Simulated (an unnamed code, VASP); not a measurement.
One calculation of CaF2, two programs

File INCAR:

```
PREC     = Accurate       # precision mode
ENCUT    = 520            # plane-wave cutoff, eV
EDIFF    = 1E-6           # SCF threshold, eV
ISMEAR   = 0              # smearing method
SIGMA    = 0.1            # smearing width, eV
LREAL    = F              # projectors in reciprocal space
LASPH    = T              # aspherical terms in the spheres
NELM     = 100            # most SCF steps
ALGO     = Fast           # electronic algorithm
ISIF     = 2              # what is computed and relaxed
LWAVE    = F              # write WAVECAR
LCHARG   = F              # write CHGCAR
GGA      = PE             # functional
NBANDS   = 19             # bands
```

Contents of KPOINTS:

```
regular mesh
0
Gamma
  4 4 6
```

Contents of POSCAR:

```
CaF2
1.0
    3.7495730000      0.0000000000      0.0000000000
    0.0000000000      3.7495730000      0.0000000000
    0.0000000000      0.0000000000      3.0228940000
Ca F
1 2
Direct
    0.0000000000      0.0000000000      0.5000000000
    0.0000000000      0.5000000000      0.0000000000
    0.5000000000      0.0000000000      0.0000000000
```

Input for the unnamed code:

```yaml
crystal:
  lattice:
    - [3.749573, 0.0, 0.0]
    - [0.0, 3.749573, 0.0]
    - [0.0, 0.0, 3.022894]
  atoms:
    - { symbol: Ca, position: [0.0, 0.0, 0.5] }
    - { symbol: F, position: [0.0, 0.5, 0.0] }
    - { symbol: F, position: [0.5, 0.0, 0.0] }
basis:
  ecutwfc: 420
kpoints:
  mp_grid: { grid: [4, 4, 6] }
  band_path: { path: [[0, 0, 0], [0.5, 0, 0], [0.5, 0.5, 0.5]], npoints: 8 }
hamiltonian:
  xc: pbe
scf:
  occupations: { method: gaussian, width: 0.1 }
output:
  forces: true
  stress: true
  eigenvalues: true
```

Alike in both runs: task single point; functional PBE; k mesh 4 × 4 × 6; occupations gaussian, width 0.1 eV; no spin polarisation.

```csv
,VASP,unnamed code
version,VASP 6.6.1,unnamed code
potentials or method,"VASP PAW PBE potentials, release 64 (Ca_sv, F)","scalar-relativistic, plane waves, PAW"
plane-wave cutoff (eV),520,420
valence electrons in the cell,24,24
```

```csv
,VASP,unnamed code,unnamed code less VASP
gap on the k mesh at the Fermi level (eV),5.14,5.16,+0.013
least direct gap on the mesh (eV),5.74,5.75,+0.012
pressure (GPa),0.0,-0.2,-0.15
largest component of the traceless stress (GPa),0.04,0.09,+0.052
```

A k mesh can miss the band edges. A hybrid or GW would open this gap; PBE tends to underestimate it.

Cost of the runs:

- unnamed code: 3 s of wall time on 1 thread (processor not recorded), started by `dft run input.yaml --threads 1 --pin off --max-ram 1331MiB --backend cpu --events-out ev --progress --plain --runs-dir out`.

Each time is that of a single run on a shared host, so it is rough. A time includes anything else that the run computed. The unnamed code was a development build.
